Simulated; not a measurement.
# BaAl₂Si₂O₈ — O-17 NMR of the central transition

Cell: a computed structure from the Materials Project (it need not be an observed phase), taken as it stands.

```cif
data_BaAl2Si2O8
_symmetry_space_group_name_H-M 'P-3m1'
_symmetry_Int_Tables_number 164
_cell_length_a 5.4187
_cell_length_b 5.4187
_cell_length_c 7.9187
_cell_angle_alpha 90.000
_cell_angle_beta 90.000
_cell_angle_gamma 120.000
loop_
_atom_site_label
_atom_site_type_symbol
_atom_site_symmetry_multiplicity
_atom_site_Wyckoff_symbol
_atom_site_fract_x
_atom_site_fract_y
_atom_site_fract_z
Ba Ba 1 a 0.0000 0.0000 0.0000
Al Al 2 d 0.3333 0.6667 0.7030
Si Si 2 d 0.6667 0.3333 0.7166
O6 O 6 i 0.9907 0.4953 0.7952
O12 O 2 d 0.3333 0.6667 0.4861
```

One atom of each set is listed.

Computed with an electronic-structure code: DFT, r2SCAN, plane waves and PAW, scalar-relativistic, 500 eV cutoff, Γ-centred 5×5×3 k-points, Fermi–Dirac smearing 0.02 eV.

O-17 has I = 5/2 and Q = -25.58 mb (Pyykkö 2018); at 9.4 T its Larmor frequency is ν₀ = 54.3 MHz. Only the quadrupole interaction is simulated: positions count from each site's isotropic chemical shift, and J coupling is left out, as are shift anisotropy and dipolar coupling, which fast spinning averages.

Q: What does the O-17 spectrum (fast magic-angle spinning) show for each site?

A: 

```json
{"site": "O6", "first shell": "1 Si at 1.64 Å, 1 Al at 1.77 Å, angle 133°; also 2 Ba at 3.16 Å", "C_Q (MHz)": "-3.16", "η": "0.06", "P_Q (MHz)": "3.16", "δ_QIS (ppm)": "-20.4", "breadth (kHz)": "2.41"}
{"site": "O12", "first shell": "1 Si at 1.60 Å, 1 Al at 1.72 Å, angle 180°", "C_Q (MHz)": "-4.70", "η": "0.00", "P_Q (MHz)": "4.70", "δ_QIS (ppm)": "-44.9", "breadth (kHz)": "5.22"}
```

δ_QIS = −(ν_Q²/30ν₀²)[I(I+1) − 3/4](1 + η²/3) × 10⁶ ppm with ν_Q = 3|C_Q|/[2I(2I−1)]; it falls as 1/B₀² in ppm, and the breadth as 1/B₀ in kHz.

An axis of threefold or higher order runs through O12, so V_zz lies along it and η is zero. At O6 V_zz runs parallel to the line that joins its two neighbours (within 11°).

At this cell the principal stresses reach 5 GPa in size with r2SCAN, which can matter for small gradients. The largest force is 0.3 eV/Å, so the atoms aren't at the calculated equilibrium and relaxing them would move these values.

The run behind this (13 atoms in its input) took 29 s on one thread of Arm Neoverse V1. Launch command: `dft run input.yaml --threads 1 --pin off --max-ram 2560MiB --backend cpu --events-out ev --progress --plain --runs-dir out`. The host was shared, and the program was a development build.
